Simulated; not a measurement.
AgCNO: energy from the work of forces and stress

```xyz
8
Lattice="3.4160 0.0000 0.0000 0.0000 6.3720 0.0000 0.0000 0.0000 5.4730" Properties=species:S:1:pos:R:3 pbc="T T T"
Ag    0.0000    0.0000    0.0000
Ag    0.0000    3.1860    0.0000
C     1.1133    4.7790    3.1700
C     2.3027    1.5930    2.3030
N     0.7553    4.7790    4.3045
N     2.6607    1.5930    1.1685
O     1.5082    4.7790    2.0644
O     1.9078    1.5930    3.4086
```

All numbers below come from DFT PBE+D3(BJ), scalar-relativistic, plane waves, PAW.

Settings: cutoff 420 eV, Γ-centred mesh 8×4×4 on the computed 8-atom cell, Gaussian smearing of 0.02 eV; no spin polarisation.

At the start the stress (GPa, compression positive, xx yy zz yz xz xy) is 1.22 -0.08 11.51 0.00 -3.66 0.00 and the forces (eV/Å) are Ag1 (0.00, 0.00, 0.00); Ag2 (0.00, 0.00, 0.00); C3 (0.04, 0.00, -0.03); C4 (-0.04, 0.00, 0.03); N5 (-0.73, 0.00, 1.77); N6 (0.73, 0.00, -1.77); O7 (0.63, 0.00, -1.67); O8 (-0.63, 0.00, 1.67). Each variant moves atoms by u and then strains the cell by ε, so an atom ends at (r + u)(1 + ε); shears are tensor components, each standing twice in ε. The starting volume is 119.13 Å³.

Variant 1: no strain, moves (Å) O7 (0.000, 0.150, 0.000). There the stress is 1.08 -0.11 10.41 -0.11 -3.28 -0.03 GPa and the forces (eV/Å) are Ag1 (0.00, 0.01, 0.01); Ag2 (0.01, 0.01, 0.00); C3 (0.28, 0.74, -0.72); C4 (-0.04, -0.01, 0.04); N5 (-0.72, -0.46, 1.74); N6 (0.72, 0.07, -1.77); O7 (0.38, -0.37, -0.96); O8 (-0.62, 0.01, 1.67).

Variant 2: strain (xx yy zz yz xz xy, %) 2.89 3.31 4.60 0.24 0.51 -0.48, moves (Å) Ag1 (-0.022, -0.010, -0.003); Ag2 (-0.047, -0.032, -0.018); C3 (0.043, 0.025, 0.015); C4 (0.008, 0.077, -0.008); N5 (-0.016, -0.044, 0.002); N6 (-0.032, 0.001, -0.015); O7 (0.057, 0.056, 0.005); O8 (0.008, -0.074, 0.021). There the stress is -3.70 -3.81 -20.26 0.47 6.74 -0.12 GPa and the forces (eV/Å) are Ag1 (0.05, -0.08, -0.06); Ag2 (0.07, 0.09, -0.10); C3 (-0.12, -0.25, -0.29); C4 (-0.82, -1.75, 1.55); N5 (0.74, 0.39, -2.24); N6 (-0.29, 0.58, 1.95); O7 (-1.04, 0.00, 3.14); O8 (1.41, 1.03, -3.95).

Variant 3: strain (xx yy zz yz xz xy, %) -2.41 -1.85 -2.43 -0.06 0.08 0.50, moves (Å) Ag1 (-0.007, 0.011, 0.011); Ag2 (-0.013, -0.021, -0.011); C3 (-0.037, 0.031, -0.024); C4 (0.000, -0.002, 0.006); N5 (0.010, 0.018, 0.014); N6 (0.027, -0.034, 0.014); O7 (0.020, 0.003, 0.001); O8 (0.001, -0.006, -0.013). There the stress is 5.75 3.91 34.46 1.33 -11.85 -0.75 GPa and the forces (eV/Å) are Ag1 (0.16, -0.37, -0.28); Ag2 (0.05, 0.14, -0.08); C3 (-0.52, -0.13, 2.30); C4 (0.68, -0.05, -1.69); N5 (-1.07, -0.12, 2.31); N6 (1.48, 0.44, -4.29); O7 (1.72, -0.01, -4.83); O8 (-2.52, 0.10, 6.55).

Variant 4: no strain, moves (Å) Ag2 (0.375, 0.000, 0.000). There the stress is 0.63 0.91 12.35 -0.85 -3.67 0.00 GPa and the forces (eV/Å) are Ag1 (-0.05, 0.07, 0.01); Ag2 (-0.69, -1.33, 0.99); C3 (0.11, 0.06, 0.00); C4 (0.06, -0.02, 0.01); N5 (-0.44, 0.83, 1.10); N6 (1.02, 0.38, -2.10); O7 (0.63, 0.00, -1.73); O8 (-0.64, 0.02, 1.71).

Estimate each change of free energy from forces and stresses by the trapezoid rule along the path (r + tu)(1 + tε), t from 0 to 1, and compare with the computed change.

The derivative of the energy along the path is −F·u(1 + tε) for the atoms and −V σ(1 + tε)⁻¹ : ε for the cell, with F, σ and V taken at t (σ positive in compression; 1 eV/Å³ = 160.2 GPa). Averaging t = 0 and t = 1 gives, in meV per atom:
```
variant work on atoms work on cell sum computed
      1            3.5           0.0   3.5       3.1
      2           22.2          29.8  52.0      55.3
      3            8.6          62.4  70.9      69.7
      4           16.3           0.0  16.3      19.2
```

The rule is exact for a quadratic energy surface and overshoots a term ct³ by c/2, so the difference between the last two columns measures the net anharmonic part along the path (terms of opposite sign can cancel, and the finite basis adds a little): 2 to 15 % here.

Cost: 5 runs of about 3.2 core-minutes in all, on Arm Neoverse V1 (shared hosts).